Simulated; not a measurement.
Runs of the program on CaMn2P2. It takes space group P-3m1 (No. 164, trigonal). The conventional cell has a = 3.795 Å, b = 3.795 Å, c = 6.782 Å, α = 90.00°, β = 90.00°, γ = 120.00°. Mn (site symmetry 3m) is surrounded by 4 P at 2.27 to 2.30 Å. Around Ca (site symmetry -3m) lie 6 P at 2.91 Å. P (site symmetry 3m) is surrounded by 4 Mn at 2.27 to 2.30 Å. The cell is a database's computed one.

```tsv
level	spin	cell	gap on the mesh (eV)	pressure (GPa)	moment (μB)	largest force (eV/Å)
PBEsol	collinear, random start	as given	none	-1.0	0.00	0.30
PBE	collinear, ferromagnetic start	as given	none	-0.5	3.84	(c)
PBE	collinear, ferromagnetic start	strained by -2 %	none	3.7	3.62	(a)
PBE	collinear, ferromagnetic start	strained by -1 %	none	1.4	3.72	0.14
PBEsol	collinear, ferrimagnetic start	as given	none	-1.0	0.00	0.30
PBEsol	collinear, ferromagnetic start	as given	none	-5.1	3.74	0.32
PBEsol	off	as given	none	-9.6	-	(b)
PBEsol	collinear, antiferromagnetic start	as given	none	-1.0	0.00	0.30
```

Alike in all rows: task single point; potentials or basis built-in PAW; k mesh 6 × 6 × 3; cutoff (eV) 420; smearing fermi-dirac 0.05 eV.

**Question.** Estimate the missing entries.

**Answer.** (a) 0.19; (b) 1.19; (c) 0.07.

Caveats: the PAW data sets come from PBE, with cores solved anew for the run's functional, which leaves a small shift of forces and pressure (some runs); forces of over 1 eV/Å show positions far from the minimum, so gaps and moduli don't describe the material at rest (some runs).

A gap of «none» marks a metal or a gap under the smearing width.

Wall-clock times with 5 atoms in the input: PBE single point (3 runs), 5.1 to 5.2 s each; PBEsol single point (5 runs), 1.5 to 9.8 s each. They ran on 2 threads of Arm Neoverse V2. Launch command: `dft run input.yaml --threads 2 --pin off --max-ram 5632MiB --backend cpu --events-out ev --progress --plain --runs-dir out`. Each time covers all that its run computed. The hosts were shared with other jobs. The program was a development build.
